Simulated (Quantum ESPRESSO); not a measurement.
# InP (F-43m) in Quantum ESPRESSO: notebook, part 2 of 2

Quantum ESPRESSO 7.5. Earlier steps stand in the parts before.

### 3 Band structure, PBE

File pw.in:

```
&CONTROL
  calculation = 'scf'
  prefix = 'pwscf'
  outdir = './tmp'
  pseudo_dir = './pseudo'
  tprnfor = .true.
  tstress = .true.
  disk_io = 'low'
/
&SYSTEM
  ibrav = 0
  nat = 2
  ntyp = 2
  ecutwfc = 70
  nbnd = 15
  occupations = 'smearing'
  smearing = 'fd'
  degauss = 0.00367493
/
&ELECTRONS
  conv_thr = 4d-10
  electron_maxstep = 120
  mixing_beta = 0.5
/
ATOMIC_SPECIES
In   114.8180 In.upf
P     30.9738 P.upf
CELL_PARAMETERS bohr
   0.0000000000    5.5378424082    5.5378424082
   5.5378424082    0.0000000000    5.5378424082
   5.5378424082    5.5378424082    0.0000000000
ATOMIC_POSITIONS bohr
In     0.0000000000    0.0000000000    0.0000000000
P      8.3067636123    8.3067636123    8.3067636123
K_POINTS automatic
8 8 8 0 0 0
```

File bands.in:

```
&CONTROL
  calculation = 'bands'
  prefix = 'pwscf'
  outdir = './tmp'
  pseudo_dir = './pseudo'
  disk_io = 'low'
  verbosity = 'high'
/
&SYSTEM
  ibrav = 0
  nat = 2
  ntyp = 2
  ecutwfc = 70
  nbnd = 15
  occupations = 'smearing'
  smearing = 'fd'
  degauss = 0.00367493
/
&ELECTRONS
  conv_thr = 1d-08
  electron_maxstep = 120
  mixing_beta = 0.5
  diago_full_acc = .true.
/
ATOMIC_SPECIES
In   114.8180 In.upf
P     30.9738 P.upf
CELL_PARAMETERS bohr
   0.0000000000    5.5378424082    5.5378424082
   5.5378424082    0.0000000000    5.5378424082
   5.5378424082    5.5378424082    0.0000000000
ATOMIC_POSITIONS bohr
In     0.0000000000    0.0000000000    0.0000000000
P      8.3067636123    8.3067636123    8.3067636123
K_POINTS crystal
60
 0.0000000000  0.0000000000  0.0000000000 1
 0.0625000000  0.0000000000  0.0625000000 1
 0.1250000000  0.0000000000  0.1250000000 1
 0.1875000000  0.0000000000  0.1875000000 1
 0.2500000000  0.0000000000  0.2500000000 1
 0.3125000000  0.0000000000  0.3125000000 1
 0.3750000000  0.0000000000  0.3750000000 1
 0.4375000000  0.0000000000  0.4375000000 1
 0.5000000000  0.0000000000  0.5000000000 1
 0.5000000000  0.0625000000  0.5625000000 1
 0.5000000000  0.1250000000  0.6250000000 1
 0.5000000000  0.1875000000  0.6875000000 1
 0.5000000000  0.2500000000  0.7500000000 1
 0.4375000000  0.3125000000  0.7500000000 1
 0.3750000000  0.3750000000  0.7500000000 1
 0.3375000000  0.3375000000  0.6750000000 1
 0.3000000000  0.3000000000  0.6000000000 1
 0.2625000000  0.2625000000  0.5250000000 1
 0.2250000000  0.2250000000  0.4500000000 1
 0.1875000000  0.1875000000  0.3750000000 1
 0.1500000000  0.1500000000  0.3000000000 1
 0.1125000000  0.1125000000  0.2250000000 1
 0.0750000000  0.0750000000  0.1500000000 1
 0.0375000000  0.0375000000  0.0750000000 1
 0.0000000000  0.0000000000  0.0000000000 1
 0.0625000000  0.0625000000  0.0625000000 1
 0.1250000000  0.1250000000  0.1250000000 1
 0.1875000000  0.1875000000  0.1875000000 1
 0.2500000000  0.2500000000  0.2500000000 1
 0.3125000000  0.3125000000  0.3125000000 1
 0.3750000000  0.3750000000  0.3750000000 1
 0.4375000000  0.4375000000  0.4375000000 1
 0.5000000000  0.5000000000  0.5000000000 1
 0.5250000000  0.4500000000  0.5250000000 1
 0.5500000000  0.4000000000  0.5500000000 1
 0.5750000000  0.3500000000  0.5750000000 1
 0.6000000000  0.3000000000  0.6000000000 1
 0.6250000000  0.2500000000  0.6250000000 1
 0.5833333333  0.2500000000  0.6666666667 1
 0.5416666667  0.2500000000  0.7083333333 1
 0.5000000000  0.2500000000  0.7500000000 1
 0.5000000000  0.2857142857  0.7142857143 1
 0.5000000000  0.3214285714  0.6785714286 1
 0.5000000000  0.3571428571  0.6428571429 1
 0.5000000000  0.3928571429  0.6071428571 1
 0.5000000000  0.4285714286  0.5714285714 1
 0.5000000000  0.4642857143  0.5357142857 1
 0.5000000000  0.5000000000  0.5000000000 1
 0.4821428571  0.4821428571  0.5357142857 1
 0.4642857143  0.4642857143  0.5714285714 1
 0.4464285714  0.4464285714  0.6071428571 1
 0.4285714286  0.4285714286  0.6428571429 1
 0.4107142857  0.4107142857  0.6785714286 1
 0.3928571429  0.3928571429  0.7142857143 1
 0.3750000000  0.3750000000  0.7500000000 1
 0.6250000000  0.2500000000  0.6250000000 1
 0.5937500000  0.1875000000  0.5937500000 1
 0.5625000000  0.1250000000  0.5625000000 1
 0.5312500000  0.0625000000  0.5312500000 1
 0.5000000000  0.0000000000  0.5000000000 1
```

Potentials or basis: PseudoDojo 0.4.1 SR PBE standard.

The run is started by

```bash
OMP_NUM_THREADS=1 pw.x -in pw.in > pw.out
OMP_NUM_THREADS=1 pw.x -in bands.in > bands.out
```

pw.out:

```text
This program is part of the open-source Quantum ESPRESSO suite
     for quantum simulation of materials; please cite
         "P. Giannozzi et al., J. Phys.:Condens. Matter 21 395502 (2009);
         "P. Giannozzi et al., J. Phys.:Condens. Matter 29 465901 (2017);
         "P. Giannozzi et al., J. Chem. Phys. 152 154105 (2020);
     in publications or presentations arising from this work. More details at

     Message from routine setup:
     using ibrav=0 with symmetry is DISCOURAGED, use correct ibrav instead

     G-vector sticks info
     --------------------
     sticks:   dense  smooth     PW     G-vecs:    dense   smooth      PW
     Sum        1177    1177    349                26813    26813    4285

     Using Slab Decomposition

     bravais-lattice index     =            0
     lattice parameter (alat)  =       7.8317  a.u.
     unit-cell volume          =     339.6658 (a.u.)^3
     number of atoms/cell      =            2
     number of atomic types    =            2
     number of electrons       =        18.00
[... 305 lines left out ...]
     4.5015   9.8320  10.2457  14.8094  14.8916  17.1775  18.3084

          k =-0.7071 0.3536 0.0000 (  3380 PWs)   bands (ev):

    -7.2467  -7.0382  -7.0030  -6.9686  -6.9338  -1.9279   1.5432   4.1897
     4.2335  11.4393  11.5255  12.7176  13.3539  17.3249  18.4022

     the Fermi energy is     7.5289 ev

!    total energy              =    -146.78746124 Ry
     estimated scf accuracy    <          1.9E-10 Ry
     smearing contrib. (-TS)   =      -0.00000037 Ry
     internal energy E=F+TS    =    -146.78746088 Ry

     The total energy is F=E-TS. E is the sum of the following terms:
     one-electron contribution =     -49.66176941 Ry
     hartree contribution      =      36.82608748 Ry
     xc contribution           =     -44.23137475 Ry
     ewald contribution        =     -89.72040420 Ry

     convergence has been achieved in   9 iterations

     Forces acting on atoms (cartesian axes, Ry/au):

     atom    1 type  1   force =     0.00000000    0.00000000   -0.00000000
     atom    2 type  2   force =    -0.00000000   -0.00000000    0.00000000

     Total force =     0.000000     Total SCF correction =     0.000000

     Computing stress (Cartesian axis) and pressure

          total   stress  (Ry/bohr**3)                   (kbar)     P=       34.05
   0.00023149  -0.00000000  -0.00000000           34.05       -0.00       -0.00
  -0.00000000   0.00023149  -0.00000000           -0.00       34.05       -0.00
  -0.00000000  -0.00000000   0.00023149           -0.00       -0.00       34.05

=------------------------------------------------------------------------------=
   JOB DONE.
=------------------------------------------------------------------------------=
```

Results:

```yaml
Free_energy: -1997.1452 eV
Pressure: 3.4 GPa
Band_gap_on_the_k_mesh: 0.71 eV, direct
Band_gap_along_the_path: 0.71 eV, direct
```

Levels at the corners of the path, in eV from the valence-band top:
```
point  band 5  band 6  band 7  band 8  band 9  band 10  band 11  band 12  band 13  band 14
    Γ  -14.09  -11.52    0.00    0.00    0.00     0.71     4.09     4.09     4.09     8.59
    X  -14.06   -9.15   -5.75   -2.32   -2.32     1.76     2.27     9.23     9.58     9.58
    W  -14.08   -9.07   -5.60   -2.95   -2.91     4.30     4.38     5.58     6.21    10.18
    K  -14.07   -9.16   -5.61   -3.30   -1.94     2.36     4.40     7.52     7.55     8.26
    Γ  -14.09  -11.52    0.00    0.00    0.00     0.71     4.09     4.09     4.09     8.59
    L  -14.08   -9.80   -5.73   -0.97   -0.97     1.50     4.81     4.81     7.12     9.50
    U  -14.07   -9.16   -5.61   -3.30   -1.94     2.36     4.40     7.52     7.55     8.26
    W  -14.08   -9.07   -5.60   -2.95   -2.91     4.30     4.38     5.58     6.21    10.18
    L  -14.08   -9.80   -5.73   -0.97   -0.97     1.50     4.81     4.81     7.12     9.50
    K  -14.07   -9.16   -5.61   -3.30   -1.94     2.36     4.40     7.52     7.55     8.26
    U  -14.07   -9.16   -5.61   -3.30   -1.94     2.36     4.40     7.52     7.55     8.26
    X  -14.06   -9.15   -5.75   -2.32   -2.32     1.76     2.27     9.23     9.58     9.58
```

Caveat: spin-orbit coupling is left out, which moves the levels of the heavy elements.

### 4 How close it comes

Step 2. A measured gap of InP is 1.4236 eV (direct; 1.6 K; a printed reference work, data compilation); the calculated 0.76 eV misses it by -0.66 eV. Spin-orbit coupling on In is left out. The value is that of r2SCAN, without temperature or zero-point motion.

Step 3. Measured gap of InP: 1.4236 eV (direct; 1.6 K; a printed reference work, data compilation). This calculation gives 0.71 eV (-0.71 eV). Spin-orbit coupling on In is left out. The value is that of PBE, without temperature or zero-point motion. Semilocal functionals fall short of measured gaps as a rule.
